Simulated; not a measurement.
A 2-atom cell of AlP started from a crystallographic database, relaxed with r2SCAN, was run under altered settings. All numbers are computed, without spin polarisation but where a row says otherwise.

```xyz
2
Lattice="0.0000 2.7393 2.7393 2.7393 0.0000 2.7393 2.7393 2.7393 0.0000" Properties=species:S:1:pos:R:3 pbc="T T T"
Al    0.0000    0.0000    0.0000
P     1.3696    1.3696    1.3696
```

The base run's other keys:
```yaml
kpoints:
  mp_grid: { grid: [6, 6, 6] }
hamiltonian:
  xc: r2scan
scf:
  occupations: { method: fixed }
  n_extra_bands: 4
```

It takes 6 iterations with 1037 plane waves at 500 eV and 16 k points, and leaves a mean stress of +0.04 GPa. The gap over this mesh is 1.924 eV. It ran on 4 threads of Arm Neoverse V1 (shared host).

Outcomes, with energy and stress as changes against the base:

| setting | outcome | ΔF (meV/atom) | Δ mean stress (GPa) | gap on the mesh (eV) | iterations | wall time |
| --- | --- | --- | --- | --- | --- | --- |
| scf.occupations: fermi_dirac 0.05 | converged | 0.0 | 0.00 | 1.924 | 6 | 0.83 s |
| hamiltonian.dispersion: d4 | converged | -117 | -0.83 | 1.924 | 6 | 0.85 s |
| scf.mixing.ndim: 2 | converged | 0.0 | 0.00 | 1.924 | 6 | 0.8 s |
| scf.mixing.beta: 0.05 | converged | 0.0 | 0.00 | 1.924 | 9 | 0.93 s |
| scf.mixing.ndim: 30 | converged | 0.0 | 0.00 | 1.924 | 6 | 0.82 s |
| basis.ecutwfc: 300 | converged, warned | +36 | +0.08 | 1.932 | 6 | 0.55 s |
| scf.convergence.dr2_threshold: 0.01 | converged, warned | 0.0 | 0.0 | 1.924 | 6 | 0.94 s |
| magnetization.initial_magnetization: 0.5 | refused | – | – | – | – | 0.08 s |
| kpoints.mp_grid.grid: [1, 1, 8] | converged, warned | +3251 | +16.69 | 3.094 | 7 | 0.72 s |
| scf.occupations: cold 0.001 | converged | 0.0 | 0.00 | 1.924 | 6 | 0.84 s |
| hamiltonian.xc: pbesol (cutoff then 420 eV) | converged | – | -0.38 | 1.457 | 6 | 0.41 s |
| hamiltonian.xc: pw91 | refused | – | – | – | – | 0.01 s |

A dash marks a value that wasn't obtained or can't be compared. Stress is positive in compression. Its mean hides that meshes of lower symmetry stress the axes unequally. The base took 0.82 s.

- hamiltonian.dispersion: d4. The free energy moves by -117 meV an atom, the mean stress by -0.83 GPa and the gap on the mesh by 0.000 eV (to 1.924). A pairwise correction adds to energy, forces and stress and leaves the bands alone.
- basis.ecutwfc: 300. 531 plane waves in place of 1037. The free energy moves by +36 meV an atom, the mean stress by +0.08 GPa and the gap on the mesh by +0.007 eV (to 1.932). The basis is too small: these are errors of the cutoff. Warned: cutoff below recommended.
- scf.convergence.dr2_threshold: 0.01. It converges in 6 iterations, as the base does. Even so loose a threshold leaves the results unchanged here, which can't be counted on. Warned: force scf threshold loose, stress scf threshold loose.
- magnetization.initial_magnetization: 0.5. The program doesn't start. Error: inconsistent input (scf.occupations.method, magnetization): a σ = 0 step fill (method: fixed, or a smearing width below the step floor) with no hard lock on the total moment puts the same N_el/2 bands in each spin channel, which gives a total moment of zero, but the starting moments sum to +0.5000 μB […]
- kpoints.mp_grid.grid: [1, 1, 8]. The free energy moves by +3251 meV an atom, the mean stress by +16.69 GPa and the gap on the mesh by +1.169 eV (to 3.094). The mesh breaks the crystal's symmetry, so the stress, and any force that symmetry no longer fixes, lose it too. The gap changes mostly because other points are sampled; a mesh that misses a band edge overestimates it. The mesh is too coarse. Warned: symmetry narrowed by mesh.
- hamiltonian.xc: pbesol. The cutoff follows the functional, from 500 to 420 eV. The mean stress moves by -0.38 GPa and the gap on the mesh by -0.467 eV (to 1.457). It's another functional on the same cell, so totals aren't comparable.
- hamiltonian.xc: pw91. It is rejected at once. Error: YAML parse error: line 12 column 7: hamiltonian.xc: unknown variant `pw91`, expected one of […]

Within 1 meV an atom, 0.1 GPa and 0.005 eV of the base stay: scf.occupations: fermi_dirac 0.05; scf.mixing.ndim: 2; scf.mixing.beta: 0.05; scf.mixing.ndim: 30; scf.convergence.dr2_threshold: 0.01; scf.occupations: cold 0.001.
